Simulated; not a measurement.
What is wrong with this input? (NbAs$_{2}$)

The input below was meant for crystalline NbAs$_{2}$, with PBE, plane waves and PAW.

```yaml
crystal:
  lattice:
    - [4.684, -1.698, 0.0]
    - [4.684, 1.698, 0.0]
    - [-3.83093, 0.0, 6.79326]
  atoms:
    - { symbol: Nb, position: [0.1747656275, 0.1570180155, 0.2128636487] }
    - { symbol: Nb, position: [0.8756327736, 0.8494105867, 0.8300092079] }
    - { symbol: As, position: [0.4081732504, 0.3913843769, 0.1233788151] }
    - { symbol: As, position: [0.5425133123, 0.6437436858, 0.8973005575] }
    - { symbol: As, position: [0.8286248861, 0.9288580932, 0.5046233551] }
    - { symbol: As, position: [0.1721185182, 0.0643459422, 0.5117248476] }
basis:
  ecutwfc: 420
kpoints:
  mp_grid: { grid: [6, 6, 4] }
hamiltonian:
  xc: pbe
scf:
  occupations: { method: gaussian, width: 0.1 }
output:
  forces: true
  stress: true
  eigenvalues: true
relax:
  adjacent_minimum: "off"
  f_tol: 0.005
  max_steps: 1
  cell: { stress_tol: 0.05 }
```

Command:

```bash
dft run input.yaml --threads 1 --pin off --max-ram 2560MiB --backend cpu --events-out ev --progress --plain --runs-dir out
```

From the log (HF is the Harris–Foulkes energy, dr2 the density residual in eV):

```text
Pseudopotential: Nb, paw, valence charge 13, recommended cutoff 420 eV (normal)
Pseudopotential: As, paw, valence charge 15, recommended cutoff 420 eV (normal)
Crystal: 6 atoms, lattice volume = 108.059 Å³
Basis set: ecut = 420 eV, 2131 PW (Γ), exchange–correlation on 72×72×108 points (8 copies of the dense FFT grid, shifted against one another)
Bands: 52, of which v1, the nominal top of the filled ones, is band 43 counted from 1 (42 counted from 0)
Symmetry: 1 space group operations
Space group: P1 (ITA 1), of the structure as read, at distance tolerance 4.8e-5 Å
k-points: 76 of 144 (time reversal used)
Initial density: superposition of atomic densities, corrected by the library's trained network
SCF iter   1: HF=-28531.058191 eV  Δρ=5.30e-3  dr2=2.01e-2
SCF iter   2: HF=-28531.059899 eV  Δρ=3.16e-3  dr2=7.69e-3
SCF iter   3: HF=-28531.061579 eV  Δρ=4.70e-4  dr2=3.02e-4
SCF iter   4: HF=-28531.061275 eV  Δρ=2.81e-4  dr2=8.73e-5
   ...
SCF iter   9: HF=-28531.061378 eV  Δρ=9.33e-7  dr2=2.14e-9
SCF iter  10: HF=-28531.061378 eV  Δρ=2.54e-7  dr2=1.67e-10
SCF iter  11: F=-28531.061378 eV  HF=-28531.061378 eV  Δρ=1.47e-7  dr2=3.33e-11
SCF 1 converged in 11 iterations: F = -28531.061378 eV  dr2 = 3.33e-11
relax step   1: F+E_penalty+E_count = -28531.06137824 eV  Δ(F+E_penalty+E_count) = +0.000e0 eV  max|allowed force component| = 2.648e0 eV/Å  Δτ_max = 0.0000 Å  P = +5.226 GPa  Ω = 108.059 Å³  (11 SCF iters, accepted)
Step failed. What follows is not a result of the run: it is the report of the last solve that finished, which converged after 11 SCF iterations.
Free energy (F): -28531.061378 eV
E sigma→0 (E₀):  -28531.058623 eV
Entropy (-TS):   -0.005510 eV (-0.918 meV/atom)
Fermi energy:    14.785217 eV
--- Forces (eV/Å), atoms counted from 1 ---
  atom   1  Nb    -0.95181486     0.94527226     0.00238443
  atom   2  Nb    -2.64848869     1.32178931    -1.58526605
  atom   3  As     1.64961253    -0.10562887    -0.18241804
  atom   4  As     1.39994741    -1.82509093     0.67178111
  atom   5  As    -2.07848272    -0.58972931    -1.13178560
  atom   6  As     2.62922726     0.25338778     2.22530308
--- Stress (GPa, compression-positive) ---
       10.926565      -4.466061      -2.093880
       -4.466061       1.899915      -0.309672
       -2.093880      -0.309672       2.851115
  P = ⅓ Tr σ = 5.2259 GPa (52.259 kbar)
```

Task: What is the cause?
A. Two atoms' positions swapped
B. An atom left out of the cell, with fixed occupations
C. A smearing that washes the moments out
D. A relaxation cut at too few steps
E. An atom listed twice

Result: D. Forces or stress still stood over their tolerances at the last step allowed. The cure is more steps.

Fix:

```diff
 relax:
-  max_steps: 1
+  max_steps: 100
```

The mended run converges, with a largest force of 0.001 eV/Å, no gap.

Time of the mended run: 5 min on 1 thread of Intel(R) Xeon(R) Processor @ 2.70GHz, with other jobs on the host, peak memory 0.62 GiB.